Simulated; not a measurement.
**Mechanical response of ScS (Fm-3m)**

```
Sc S
1.0
     0.00000    2.57379    2.57379
     2.57379    0.00000    2.57379
     2.57379    2.57379    0.00000
Sc S
1 1
Direct
  0.50000 0.50000 0.50000
  0.00000 0.00000 0.00000
```

The conventional cell has a = 5.148 Å, b = 5.148 Å, c = 5.148 Å, α = 90.00°, β = 90.00°, γ = 90.00°. Around Sc (atom 1) lie 6 S at 2.57 Å. Around S (atom 2) lie 6 Sc at 2.57 Å.

Computed, not measured; unless marked otherwise by PBEsol, PAW on the program's default frozen-core files (fitted under PBE), scalar-relativistic. k mesh 16×16×16, Fermi-Dirac smearing of 0.080 eV, cutoff 420 eV. The cell was relaxed by PAW under this functional.

The cell is cubic and carries a residual pressure of 0.00 GPa at this level. Each strain component that symmetry leaves independent is applied at ±0.003, the ions relax wherever a strain frees them, and the stress (tension positive, GPa) is read. Shears are engineering strains, γ = 2ε.

| strain | size | σxx | σyy | σzz | σyz | σxz | σxy |
| --- | --- | --- | --- | --- | --- | --- | --- |
| xx | -0.003 | -0.8169 | -0.0913 | -0.0913 | 0.0000 | 0.0000 | 0.0000 |
| xx | +0.003 | 0.7918 | 0.0937 | 0.0937 | 0.0000 | 0.0000 | 0.0000 |
| yz | -0.003 | 0.0017 | 0.0014 | 0.0014 | -0.1088 | 0.0000 | 0.0000 |
| yz | +0.003 | 0.0017 | 0.0014 | 0.0014 | 0.1088 | 0.0000 | 0.0000 |

A central difference gives one constant, for example C11 ≈ (0.7918 − (-0.8169))/(0.006) = 268.1 GPa; the program then imposes the crystal's symmetry on the whole matrix.

(1) What are the independent elastic constants?

(2) Do they meet the Born conditions?

(3) What moduli does a random aggregate of grains have?

(4) With the density of 3.750 g/cm³, how fast does sound travel, and what Debye temperature follows?

(5) What happens at 20 GPa (cell relaxed there)?

Results:

(1) C11 = 268.1, C12 = 30.8, C44 = 36.3 GPa.

(2) C11 − C12 = 237.3, C11 + 2C12 = 329.8 and C44 = 36.3 GPa must all be positive, so the crystal is elastically stable; that says nothing yet of its phonons.

(3) B = (C11 + 2C12)/3 = 109.9 GPa. G_V = (C11 − C12 + 3C44)/5 = 69.2 and G_R = 5(C11 − C12)C44/(4C44 + 3(C11 − C12)) = 50.2, so G_H = 59.7 GPa. Then E = 9BG/(3B + G) = 151.7 GPa, ν = (3B − 2G)/(6B + 2G) = 0.270 and B/G = 1.84, on the ductile side of Pugh's 1.75 (a rule of thumb).

(4) 

| direction | slow (m/s) | middle (m/s) | fast (m/s) |
| --- | --- | --- | --- |
| [100] | 3109 | 3109 | 8455 |
| [110] | 3109 | 5624 | 7037 |
| [111] | 4931 | 4931 | 6496 |

The mean of v⁻³ over directions and branches gives v_m = 4278 m/s and θ_D = (ħ/k_B) v_m (6π²n)^(1/3) = 495 K, n being atoms per volume. Young's modulus spans 98 to 262 GPa over directions, and the universal anisotropy index is 1.89.

(5) The volume falls to 0.8726 of its value, and C11 = 466.9, C12 = 49.4, C44 = 40.9 GPa (slopes of the stress), in this structure whether or not another phase takes over.

Known limits: frozen-core PAW files fitted under PBE, their cores solved anew for the functional of the run; responses of metals move with mesh and smearing.

Timing: of two timed runs behind this (PBEsol elastic-constant; inputs of 2 atoms), the shorter took 29 s of wall time and the longer 31 s, on one thread of Intel Xeon 6975P-C (Granite Rapids). Launch command: `dft run input.yaml --threads 1 --pin off --max-ram 2560MiB --backend cpu --events-out ev --progress --plain --runs-dir out`. The hosts were shared, and the program was a development build.
